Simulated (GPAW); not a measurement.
# Ga (P2_1/m) in GPAW: further runs

The runs below take Ga through relaxation of cell and atoms, with PBEsol.

Program: GPAW 26.7.0. These are calculated values, not measurements. Logs are shortened: lines on timing, memory, paths and dates and some standing lists are left out, and cuts for length are marked. The log counts tension as positive stress, the text compression.

### 1 The structure

It takes space group P2_1/m (No. 11, monoclinic). Conventional cell: a = 2.778 Å, b = 3.282 Å, c = 4.210 Å, α = 90.00°, β = 108.61°, γ = 90.00°. Ga (site symmetry m) has 8 Ga at 2.71 to 2.84 Å as nearest neighbours.

This isn't the form of Ga at room conditions, which is orthorhombic.

### 2 Relaxation of cell and atoms, PBEsol, target pressure 5 GPa, at which the enthalpy is minimised

run.py reads:

```python
from ase import Atoms
from ase.filters import FrechetCellFilter
from ase.io import write
from ase.optimize import BFGS
from ase.units import GPa
from gpaw import GPAW, PW, setup_paths

setup_paths.insert(0, '.')

atoms = Atoms(['Ga', 'Ga'],
              cell=[[2.7784220849, 0.0, 0.0],
                    [0.0, 3.28160879, 0.0],
                    [-1.3434310986, 0.0, 3.9902731763]],
              scaled_positions=[[0.13459627, 0.75, 0.77016683],
                                [0.86540373, 0.25, 0.22983317]],
              pbc=True)

calc = GPAW(mode=PW(600),
            xc='PBEsol',
            kpts={'size': (9, 7, 6), 'gamma': True},
            occupations={'name': 'fermi-dirac', 'width': 0.05},
            nbands=10,
            convergence={'density': 1e-05, 'forces': 0.0001},
            maxiter=150,
            txt='gpaw.txt')
atoms.calc = calc
opt = BFGS(FrechetCellFilter(atoms, scalar_pressure=5 * GPa), trajectory='relax.traj', logfile='-')
done = opt.run(fmax=0.02, steps=60)
calc.write('gs.gpw')
write('result.traj', atoms)
print('Converged:', done)
print('Cell:', atoms.cell.cellpar().round(4))
print('Volume:', round(atoms.get_volume(), 4))
print(atoms.get_scaled_positions().round(5))
```

Potentials or basis: PAW data sets generated in the run's folder for this functional, pw.

Started as:

```bash
$ gpaw-setup -f PBEsol Ga
$ OMP_NUM_THREADS=1 python run.py
```

gpaw.txt:

```text
__  _  _
 | _ |_)|_||  |
 |__||  | ||/\| - 26.7.0

Input parameters:
  mode=PW(ecut=600.0),
  convergence={'density': 1e-05, 'forces': 0.0001},
  kpts=MonkhorstPack(size=(9, 7, 6), gamma=True),
  maxiter=150,
  nbands=10,
  occupations=Occupations(name='fermi-dirac', width=0.05),
  xc=XC(name='PBEsol')

Diagonalizing LCAO Hamiltonian
Converting LCAO to pw mode

        Ga

              Ga

Atoms  # Å, Bohr magnetons
|   | symbol |         x |        y |        z |    initial magnetic moments |
|---|--------|-----------|----------|----------|-----------------------------|
| 0 |     Ga | -0.660701 | 2.461207 | 3.073176 | ( 0.0000,  0.0000,  0.0000) |
| 1 |     Ga |  2.095692 | 0.820402 | 0.917097 | ( 0.0000,  0.0000,  0.0000) |

Unit cell  # Å
| periodic |         x |        y |        z |  lengths |     angles |
|----------|-----------|----------|----------|----------|------------|
|      yes |  2.778422 | 0.000000 | 0.000000 | 2.778422 |  90.000000 |
|      yes |  0.000000 | 3.281609 | 0.000000 | 3.281609 | 108.607169 |
|      yes | -1.343431 | 0.000000 | 3.990273 | 4.210355 |  90.000000 |

Number of symmetries: 2
Symmetry operations  # r_c * U_cc + t_c -> r_c
|   | kind |            matrix            |
|---|------|------------------------------|
| 0 |  E   |  1, 0, 0,  0, 1, 0,  0, 0, 1 |
| 1 |  i   | -1, 0, 0,  0,-1, 0,  0, 0,-1 |
[... 109 lines left out ...]
SCF iterations
|iter     | |      energy | eigst |  dens |force |
|---------|-|-------------|-------|-------|------|
|iter:   1| |   -6.674106 | -0.90 |       |      |
|iter:   2| |   -6.673074 | -3.23 | -1.06 |      |
|iter:   3| |   -6.661058 | -3.54 | -1.08 |      |
|iter:   4| |   -6.660287 | -4.14 | -1.60 |      |
|iter:   5| |   -6.660289c| -5.64 | -2.69 |      |
|iter:   6| |   -6.660289c| -6.71 | -3.29 |      |
|iter:   7| |   -6.660289c| -7.73c| -4.11 |      |
|iter:   8| |   -6.660289c| -8.55c| -4.54 |      |
|iter:   9| |   -6.660289c| -9.72c| -5.83c|      |
|iter:  10| |   -6.660289c|-10.50c| -6.47c|-5.42c|

Converged in 10 steps
Energy contributions relative to reference atoms: (reference = -105688.870787)

Energy contributions:
  Kinetic:          20.510949
  Coulomb:         -16.382803
  Zero:              0.013725
  External:          0.000000
  Xc:              -10.798789
  Entropy:          -0.006743
  Spinorbit:         0.000000
  ----------------------------
  Free energy:      -6.663661
  Extrapolated:     -6.660289
[... 40 lines left out ...]
Atoms  # Å, Bohr magnetons
|   | symbol |         x |        y |        z |    initial magnetic moments |
|---|--------|-----------|----------|----------|-----------------------------|
| 0 |     Ga | -0.658263 | 2.451179 | 3.057250 | ( 0.0000,  0.0000,  0.0000) |
| 1 |     Ga |  2.090043 | 0.817060 | 0.914121 | ( 0.0000,  0.0000,  0.0000) |

Unit cell  # Å
| periodic |         x |        y |        z |  lengths |     angles |
|----------|-----------|----------|----------|----------|------------|
|      yes |  2.770601 | 0.000000 | 0.000577 | 2.770601 |  90.000000 |
|      yes |  0.000000 | 3.268238 | 0.000000 | 3.268238 | 108.620495 |
|      yes | -1.338822 | 0.000000 | 3.970795 | 4.190424 |  90.000000 |

Number of symmetries: 2
Symmetry operations  # r_c * U_cc + t_c -> r_c
|   | kind |            matrix            |
|---|------|------------------------------|
| 0 |  E   |  1, 0, 0,  0, 1, 0,  0, 0, 1 |
| 1 |  i   | -1, 0, 0,  0,-1, 0,  0, 0,-1 |
[... 175 lines left out ...]
Atoms  # Å, Bohr magnetons
|   | symbol |         x |        y |        z |    initial magnetic moments |
|---|--------|-----------|----------|----------|-----------------------------|
| 0 |     Ga | -0.645069 | 2.396567 | 2.969059 | ( 0.0000,  0.0000,  0.0000) |
| 1 |     Ga |  2.060513 | 0.798855 | 0.897338 | ( 0.0000,  0.0000,  0.0000) |

Unit cell  # Å
| periodic |         x |         y |        z |  lengths |     angles |
|----------|-----------|-----------|----------|----------|------------|
|      yes |  2.729331 | -0.000001 | 0.004044 | 2.729334 |  89.999969 |
[... 45 lines left out ...]
[... 295 lines left out ...]
convergence criteria:
- Maximum integral of absolute [dens]ity change: 1e-05 electrons / valence electron
- Maximum change in the atomic [forces] across last 2 cycles: 0.0001 eV/Ang OR
Maximum error relative to the maximum force is below inf
- Maximum [total energy] change in last 3 cyles: 0.0005 eV / valence electron
- Maximum integral of absolute [eigenst]ate change: 4e-08 eV^2 / valence electron
maximum number of iterations: 150

SCF iterations
|iter     | |      energy | eigst |  dens |force |
|---------|-|-------------|-------|-------|------|
|iter:   1| |   -6.628616 | -5.02 |       |      |
|iter:   2| |   -6.628615 | -7.61c| -3.05 |      |
|iter:   3| |   -6.628605c| -6.91 | -3.07 |      |
|iter:   4| |   -6.628604c| -7.59c| -3.68 |      |
|iter:   5| |   -6.628604c| -8.69c| -4.67 |      |
|iter:   6| |   -6.628604c| -9.03c| -5.14c|      |
|iter:   7| |   -6.628604c| -9.60c| -6.15c|-4.92c|

Converged in 7 steps
Energy contributions relative to reference atoms: (reference = -105688.870787)

Energy contributions:
  Kinetic:          28.096893
  Coulomb:         -22.566541
  Zero:              0.016886
  External:          0.000000
  Xc:              -12.173288
  Entropy:          -0.005109
  Spinorbit:         0.000000
  ----------------------------
  Free energy:      -6.631159
  Extrapolated:     -6.628604
[... 168 lines left out ...]
SCF iterations
|iter     | |      energy | eigst |  dens |force |
|---------|-|-------------|-------|-------|------|
|iter:   1| |   -6.627399 | -4.36 |       |      |
|iter:   2| |   -6.627396 | -7.28 | -2.80 |      |
|iter:   3| |   -6.627374c| -6.58 | -2.82 |      |
|iter:   4| |   -6.627372c| -7.26 | -3.41 |      |
|iter:   5| |   -6.627372c| -8.29c| -4.48 |      |
|iter:   6| |   -6.627372c| -8.74c| -4.99 |      |
|iter:   7| |   -6.627372c| -9.35c| -5.81c|      |
|iter:   8| |   -6.627372c|-10.13c| -6.28c|-4.99c|

Converged in 8 steps
Energy contributions relative to reference atoms: (reference = -105688.870787)

Energy contributions:
  Kinetic:          28.267828
  Coulomb:         -22.706873
  Zero:              0.016972
  External:          0.000000
  Xc:              -12.202771
  Entropy:          -0.005056
  Spinorbit:         0.000000
  ----------------------------
  Free energy:      -6.629900
  Extrapolated:     -6.627372
[... 1918 lines left out ...]
SCF iterations
|iter     | |      energy | eigst |  dens |force |
|---------|-|-------------|-------|-------|------|
|iter:   1| |   -6.629426 | -4.05 |       |      |
|iter:   2| |   -6.629411 | -6.85 | -2.61 |      |
|iter:   3| |   -6.629340c| -5.77 | -2.65 |      |
|iter:   4| |   -6.629339c| -7.54c| -3.43 |      |
|iter:   5| |   -6.629339c| -8.04c| -3.95 |      |
|iter:   6| |   -6.629339c| -8.67c| -4.74 |      |
|iter:   7| |   -6.629339c| -9.43c| -5.58c|      |
|iter:   8| |   -6.629339c|-10.09c| -6.23c|-5.34c|

Converged in 8 steps
Energy contributions relative to reference atoms: (reference = -105688.870787)

Energy contributions:
  Kinetic:          28.133163
  Coulomb:         -22.580438
  Zero:              0.017902
  External:          0.000000
  Xc:              -12.197255
  Entropy:          -0.005423
  Spinorbit:         0.000000
  ----------------------------
  Free energy:      -6.632051
  Extrapolated:     -6.629339
[... 354 lines left out ...]
convergence criteria:
- Maximum integral of absolute [dens]ity change: 1e-05 electrons / valence electron
- Maximum change in the atomic [forces] across last 2 cycles: 0.0001 eV/Ang OR
Maximum error relative to the maximum force is below inf
- Maximum [total energy] change in last 3 cyles: 0.0005 eV / valence electron
- Maximum integral of absolute [eigenst]ate change: 4e-08 eV^2 / valence electron
maximum number of iterations: 150

SCF iterations
|iter     | |      energy | eigst |  dens |force |
|---------|-|-------------|-------|-------|------|
|iter:   1| |   -6.630178 | -5.18 |       |      |
|iter:   2| |   -6.630177 | -7.95c| -3.16 |      |
|iter:   3| |   -6.630170c| -6.90 | -3.20 |      |
|iter:   4| |   -6.630170c| -7.61c| -4.00 |      |
|iter:   5| |   -6.630170c| -8.18c| -4.51 |      |
|iter:   6| |   -6.630170c| -9.15c| -5.26c|      |
|iter:   7| |   -6.630170c| -9.90c| -6.24c|-5.19c|

Converged in 7 steps
Energy contributions relative to reference atoms: (reference = -105688.870787)

Energy contributions:
  Kinetic:          28.057504
  Coulomb:         -22.520568
  Zero:              0.017924
  External:          0.000000
  Xc:              -12.182338
  Entropy:          -0.005384
  Spinorbit:         0.000000
  ----------------------------
  Free energy:      -6.632862
  Extrapolated:     -6.630170
[... 222 lines left out ...]
Forces  # eV/Ang
|        x |        y |        z |
|----------|----------|----------|
|  0.01169 |  0.00000 |  0.00414 |  # Ga   0
| -0.01169 | -0.00000 | -0.00414 |  # Ga   1

# Writing to gs.gpw (mode='')
```

It took 5.8 min on 1 thread of Arm Neoverse V2, shared host; peak memory 0.34 GiB.

What came out:

```
Free energy                                            : -6.6315 eV
Relaxed volume                                         : 16.98 Å³/atom
Relaxed cell                                           : a = 2.700 Å, b = 3.287 Å, c = 4.045 Å, α = 90.00°, β = 108.90°, γ = 90.00°
Space group after relaxing (to 0.05 Å)                 : P2_1/m (No. 11)
Energy change on relaxing (the enthalpy is what falls) : +15.7 meV/atom
Ionic steps                                            : 19
Pressure after relaxing                                : 5.0 GPa
Largest force after relaxing                           : 0.012 eV/Å
Band gap on the k mesh                                 : none (metal or under the smearing width)
```

Forces in eV/Å, atoms in the order of the input:
```
Ga   0.012  0.000  0.004
Ga  -0.012  0.000 -0.004
```

Step by step:
| step | energy change (eV) | largest force (eV/Å) | pressure (GPa) | volume (Å³) |
| --- | --- | --- | --- | --- |
| 1 | 0.0000 | 0.0706 | 0.18 | 36.38 |
| 2 | 0.0006 | 0.0575 | 0.89 | 35.96 |
| 3 | 0.0427 | 0.0235 | 5.87 | 33.70 |
| 4 | 0.0307 | 0.0081 | 4.91 | 34.06 |
| 5 | 0.0317 | 0.0081 | 5.00 | 34.03 |
| 6 | 0.0329 | 0.0056 | 5.12 | 33.98 |
| 7 | 0.0337 | 0.0012 | 5.19 | 33.95 |
| 8 | 0.0331 | 0.0095 | 5.15 | 33.97 |
| 9 | 0.0318 | 0.0145 | 5.03 | 34.01 |
| 10 | 0.0308 | 0.0166 | 4.93 | 34.04 |
| 11 | 0.0290 | 0.0221 | 4.74 | 34.10 |
| 12 | 0.0160 | 0.0937 | 2.74 | 35.03 |
| 13 | 0.0392 | 0.0194 | 5.56 | 33.77 |
| 14 | 0.0269 | 0.0440 | 4.59 | 34.12 |
| 15 | 0.0315 | 0.0302 | 4.99 | 33.97 |
| 16 | 0.0309 | 0.0246 | 4.95 | 33.99 |
| 17 | 0.0300 | 0.0099 | 4.89 | 34.01 |
| 18 | 0.0301 | 0.0096 | 4.90 | 34.01 |
| 19 | 0.0314 | 0.0124 | 5.03 | 33.96 |

Final structure:
```
Ga
1.0
     2.69991    0.00001   -0.00152
     0.00001    3.28682    0.00000
    -1.30785    0.00000    3.82757
Ga
2
Direct
  0.13538 0.75000 0.76724
  0.86462 0.25000 0.23276
```

Caveat: the real-space grid changes only in steps as the cell moves.

(Part 1 of 2 ends here.)
